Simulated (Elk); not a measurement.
TlI under changes of volume

One of the cells (37.731 Å³/atom); the others are scaled copies at fixed shape and fractional positions:

```xyz
2
Lattice="4.2258 0.0000 0.0000 0.0000 4.2258 0.0000 0.0000 0.0000 4.2258" Properties=species:S:1:pos:R:3 pbc="T T T"
Tl    0.0000    0.0000    0.0000
I     2.1129    2.1129    2.1129
```

| Property | Result |
| --- | --- |
| Program | Elk 11.2.3 (patched build) |
| Functional | PBEsol |
| Potentials or basis | APW+lo converged |
| rgkmax | 10 |
| k mesh | 6 × 6 × 6 |
| Occupations | fermi-dirac, width 0.05 eV |
| Spin | no spin polarisation |

| volume (Å³/atom) | energy over the lowest point (meV/atom) | gap on the mesh (eV) |
| --- | --- | --- |
| 34.772 | 0.88 | 1.28 |
| 35.511 | 0.00 | 1.37 |
| 36.251 | 1.31 | 1.45 |
| 37.731 | 9.44 | 1.59 |
| 38.471 | 15.79 | 1.65 |
| 39.211 | ? | ? |

**Question.** What does the run at 39.211 Å³/atom give?

**Answer.** Energy over the lowest point 23.49 meV/atom; gap on the mesh 1.71 eV.

Worked out: A Birch-Murnaghan fit of order 3 (a polynomial in V^(-2/3)) to the other rows has its minimum at 35.42 Å³/atom with B0 = V·E''(V) = 23 GPa and B' = 5.5. It gives 23.40 meV/atom at 39.211 Å³/atom, against the run's 23.49. A straight line through the other rows of the gap, of slope 3.64 eV per unit of ln V, extrapolates to 1.73 eV, against the run's 1.71.

Energies are extrapolated to zero smearing.

Caveats: spin-orbit coupling is left out, which as a rule narrows the gap of such compounds by several tenths of an eV; some core charge leaks from the spheres.

A mesh can miss the band edges.

Cost: 6 timed runs behind this (PBEsol equation of state; inputs of 2 atoms) needed 29 to 36 s of wall time each (median 33 s), on 4 threads of Intel Xeon Platinum 8259CL (Skylake/Cascade Lake). Launch command: `OMP_NUM_THREADS=4 elk`. The hosts were shared with other jobs, which can slow a run.
